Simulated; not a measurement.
# Perturbing K2ZrSi3O9

Base: a COD entry, its atoms then relaxed with PBE in this cell.

```xyz
30
Lattice="6.9360 0.0000 0.0000 -3.4680 6.0068 0.0000 0.0000 0.0000 10.1822" Properties=species:S:1:pos:R:3 pbc="T T T"
K     0.0000    4.0045    0.5570
K     3.4680    2.0023    5.6481
K     3.4680    2.0023    9.6252
K     0.0000    4.0045    4.5341
Zr    0.0000    0.0000    0.0000
Zr    0.0000    0.0000    5.0911
Si    1.7608    1.5863    2.5455
Si   -0.4934    2.3181    7.6366
Si    4.6818    0.7318    2.5455
Si    1.7072    4.4204    7.6366
Si    3.9614    3.6887    2.5455
Si   -1.2138    5.2750    7.6366
O     3.0314    0.5253    2.5455
O     1.0607    2.8879    7.6366
O     4.9654    2.3626    2.5455
O     0.4366    5.4814    7.6366
O     2.4073    3.1189    2.5455
O    -1.4974    3.6442    7.6366
O     0.9223    1.4597    1.1760
O    -0.8030    1.5286    6.2671
O     5.2107    0.0689    1.1760
O     2.5457    4.5470    6.2671
O     4.2710    4.4782    1.1760
O    -1.7427    5.9379    6.2671
O     2.5457    4.5470    9.0062
O     4.2710    4.4782    3.9151
O    -1.7427    5.9379    9.0062
O     0.9223    1.4597    3.9151
O    -0.8030    1.5286    9.0062
O     5.2107    0.0689    3.9151
```

Sites (sets of like atoms) are named by element and the number of their first atom in this list.

The numbers come from a DFT calculation (PBE, plane waves and PAW, scalar-relativistic, 420 eV cutoff, Γ-centred 4×4×2 k-points, Fermi–Dirac smearing 0.02 eV). The variant's k-mesh is 4×4×3.

Q: Variant: z compressed by 4 %, ions at fixed fractional positions. What happens to the gradients (10²¹ V/m²)?

A: 

```
site                  atoms  V_zz base  η base  V_zz variant  η variant
   K             1, 2, 3, 4       2.82    0.00          2.98       0.00
  Zr                   5, 6      -0.24    0.00          2.95       0.00
  Si     7, 8, 9, 10, 11, …       3.13    0.95          3.98       0.92
 O13  13, 14, 15, 16, 17, …       7.84    0.41          7.40       0.43
 O19  19, 20, 21, 22, 23, …       4.98    0.13          3.75       0.23
```

The largest change of V_zz is on Zr, from -0.24 to 2.95. In per cent, |V_zz| changes by +6 on K, +27 on Si, -25 to -6 on O (all sites that start above 0.5). V_zz changes sign on Zr (same axis).

Without spin–orbit coupling (the program notes it for Zr) the gradients can shift by some per cent, and by up to a factor of two, as the program warns.
For the variant: At this changed cell the PBE pressure is 10 GPa. The atoms aren't relaxed in the changed cell (largest force 1.5 eV/Å).

Of two timed runs behind this (inputs of 30 atoms), the shorter needed 46 s of wall time and the longer 2.7 min, on one thread of Arm Neoverse V1. Launch command: `dft run input.yaml --threads 1 --pin off --max-ram 3072MiB --backend cpu --events-out ev --progress --plain --runs-dir out`. The hosts were shared, so the times are rough. The program was a development build.
